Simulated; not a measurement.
BiTe3: energy above lowest point and pressure against volume scale

Results calculated with an electronic-structure code, not measured. Free energy against uniform scaling of the volume at fixed shape and fractions; periodic cell, basis, potentials, k mesh and filling as listed.

The cell before it is scaled or strained (space group R3m, No. 160):
```
BiTe3
1.0
      2.1584     1.2462     8.2915
     -2.1584     1.2462     8.2915
      0.0000    -2.4923     8.2915
Bi Te
1 3
Direct
  0.39256 0.39256 0.39256
  0.22348 0.22348 0.22348
  0.97728 0.97728 0.97728
  0.80518 0.80518 0.80518
```

Settings of every row: functional revPBE; dispersion none; accuracy medium; potentials norm-conserving; wave cutoff 1120 eV; density cutoff 4480 eV; k mesh 6x6x6; k shift 0x0x0; occupations cold; smearing width 0.1 eV; spin none.

Limits: coarse k mesh, up to 40 meV an atom off; no spin-orbit coupling, which can matter with elements this heavy; the cell comes from a prototype or a list of computed structures and needn't be the stable phase.

| row | volume scale | V (Å³/atom) | energy above lowest point (meV/atom) | pressure (GPa) |
| --- | --- | --- | --- | --- |
| 1 | 0.9 | 30.108 | 81.2 | 7.3 |
| 2 | 0.925 | 30.944 | 48.3 | 5.34 |
| 3 | 0.95 | 31.78 | 25 | 3.65 |
| 4 | 0.975 | 32.616 | 9.8 | 2.18 |
| 5 | 1 | 33.453 | 1.8 | 0.91 |
| 6 | 1.025 | 34.289 | 0 | -0.18 |
| 7 | 1.05 | 35.125 | ? | ? |
| 8 | 1.075 | 35.962 | 11.7 | -1.97 |
| 9 | 1.1 | 36.798 | 23.9 | -2.69 |

Question: what energy above lowest point and pressure should row 7 give?

Worked fit of energy above lowest point. Take u = (V_r/V)^(2/3) − 1 with V_r = 33.035 Å³ an atom, which is twice the finite (Eulerian) strain; such expansions in the strain, on which the Birch-Murnaghan equation of state is built, carry the rest volume and the bulk modulus. The shown rows have u = 0.0638, 0.04456, 0.02616, 0.00855, -0.00835, -0.02453, -0.05503, -0.06939. Least squares give energy above lowest point = 4.98 + 471.7 × u + 11041 × u² + 4526 × u³ meV/atom; a parabola predicts inner rows, each left out in turn, worse (root mean square 0.32 against 0.038 meV/atom). All shown rows lie on it to the printed digit. Its lowest point lies at u = -0.0216, or V = 34.14 Å³ an atom, and the curvature there gives the bulk modulus at fixed shape and fractions, B = (4/9)(1 + u)² E″(u)/V = 42.9 GPa. Letting shape and atoms relax would as a rule lower it, by much in layered, chain or molecular crystals. The withheld row has u = -0.04007, so the fit gives 4.98 + 471.7 × (-0.04007) + 11041 × (-0.04007)² + 4526 × (-0.04007)³ = 3.5 meV/atom.

The calculation gave 3.5 meV/atom. The fit meets it to the printed digit.

Worked fit of pressure. Take u = (V_r/V)^(2/3) − 1 with V_r = 33.035 Å³ an atom, which is twice the finite (Eulerian) strain; such expansions in the strain, on which the Birch-Murnaghan equation of state is built, carry the rest volume and the bulk modulus. The shown rows have u = 0.0638, 0.04456, 0.02616, 0.00855, -0.00835, -0.02453, -0.05503, -0.06939. Least squares give pressure = 1.525 + 75.04 × u + 225.2 × u² + 276 × u³ GPa; a parabola predicts inner rows, each left out in turn, worse (root mean square 0.02 against 0.0051 GPa). All shown rows lie on it to the printed digit. The pressure vanishes at u = -0.0217, or V = 34.14 Å³ an atom, and there the bulk modulus at fixed shape and fractions is B = −V dP/dV = (2/3)(1 + u) dP/du = 42.8 GPa. Letting shape and atoms relax would as a rule lower it, by much in layered, chain or molecular crystals. The withheld row has u = -0.04007, so the fit gives 1.525 + 75.04 × (-0.04007) + 225.2 × (-0.04007)² + 276 × (-0.04007)³ = -1.14 GPa.

The calculation gave -1.14 GPa. The fit meets it to the printed digit.

Timing: 9 timed runs behind this (inputs of 4 atoms) took 66 to 79 s of wall time each (median 69 s), on one thread of Arm Neoverse V1. The hosts were shared, and the program was a development build.
